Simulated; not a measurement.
# 17O NMR of the central transition in SrCa₃Sn₄O₁₂

Cell: a Materials Project structure (computed, not necessarily an observed phase), taken as it stands.

```cif
data_SrCa3Sn4O12
_symmetry_space_group_name_H-M 'Pm'
_symmetry_Int_Tables_number 6
_cell_length_a 5.6383
_cell_length_b 8.0507
_cell_length_c 5.7684
_cell_angle_alpha 90.000
_cell_angle_beta 90.026
_cell_angle_gamma 90.000
loop_
_atom_site_label
_atom_site_type_symbol
_atom_site_symmetry_multiplicity
_atom_site_Wyckoff_symbol
_atom_site_fract_x
_atom_site_fract_y
_atom_site_fract_z
Sr Sr 1 a 0.4891 0.0000 0.5422
Ca2 Ca 1 a 0.0135 0.0000 0.0503
Ca3 Ca 1 b 0.5106 0.5000 0.4478
Ca4 Ca 1 b 0.9906 0.5000 0.9526
Sn5 Sn 2 c 0.4996 0.2522 0.9987
Sn6 Sn 2 c 0.0003 0.7473 0.4999
O9 O 1 a 0.6026 0.0000 0.9780
O10 O 1 a 0.9188 0.0000 0.4600
O11 O 1 b 0.3979 0.5000 0.0373
O12 O 1 b 0.1041 0.5000 0.5423
O13 O 2 c 0.1953 0.1993 0.8012
O14 O 2 c 0.2949 0.7944 0.2915
O15 O 2 c 0.7986 0.6946 0.2032
O16 O 2 c 0.6977 0.3047 0.7003
```

One atom of each set is listed.

The numbers come from a DFT calculation (PBE, plane waves and PAW, scalar-relativistic, 420 eV cutoff, Γ-centred 4×3×4 k-points, Fermi–Dirac smearing 0.02 eV).

17O has I = 5/2 and Q = -25.58 mb (Pyykkö 2018); at 16.4 T its Larmor frequency is ν₀ = 94.7 MHz. Only the quadrupole interaction is simulated: positions count from each site's isotropic chemical shift, and J coupling is left out, as are shift anisotropy and dipolar coupling, which fast spinning averages.

Q: Simulate the second-order pattern (fast magic-angle spinning, Gaussian broadening 0.1 kHz) of site O10 (2 Sn at 2.10 Å, 1 Ca at 2.42 Å, 1 Sr at 2.47 Å; also 1 Sr at 3.25 Å).

A: The calculation gives C_Q = -6.36 MHz and η = 0.10, so ν_Q = 0.954 MHz and the centre of gravity lies at -27.2 ppm (-2.57 kHz).

```json
{"offset (kHz)": "-6.659", "height": "0"}
{"offset (kHz)": "-6.388", "height": "4"}
{"offset (kHz)": "-6.117", "height": "7"}
{"offset (kHz)": "-5.847", "height": "7"}
{"offset (kHz)": "-5.576", "height": "7"}
{"offset (kHz)": "-5.305", "height": "7"}
{"offset (kHz)": "-5.034", "height": "8"}
{"offset (kHz)": "-4.763", "height": "8"}
{"offset (kHz)": "-4.492", "height": "8"}
{"offset (kHz)": "-4.221", "height": "28"}
{"offset (kHz)": "-3.950", "height": "88"}
{"offset (kHz)": "-3.679", "height": "73"}
{"offset (kHz)": "-3.408", "height": "55"}
{"offset (kHz)": "-3.137", "height": "50"}
{"offset (kHz)": "-2.867", "height": "47"}
{"offset (kHz)": "-2.596", "height": "47"}
{"offset (kHz)": "-2.325", "height": "48"}
{"offset (kHz)": "-2.054", "height": "50"}
{"offset (kHz)": "-1.783", "height": "55"}
{"offset (kHz)": "-1.512", "height": "65"}
{"offset (kHz)": "-1.241", "height": "97"}
{"offset (kHz)": "-0.970", "height": "100"}
{"offset (kHz)": "-0.699", "height": "27"}
{"offset (kHz)": "-0.428", "height": "0"}
```

Without spin–orbit coupling (the program notes it for Sn and Sr) the gradients can shift by some per cent, and by up to a factor of two, as the program warns.

The run behind this (20 atoms in its input) needed 61 s (wall time) on one thread of Intel Xeon Platinum 8375C (Ice Lake). Launch command: `dft run input.yaml --threads 1 --pin off --max-ram 2560MiB --backend cpu --events-out ev --progress --plain --runs-dir out`. The host was shared, and the program was a development build.
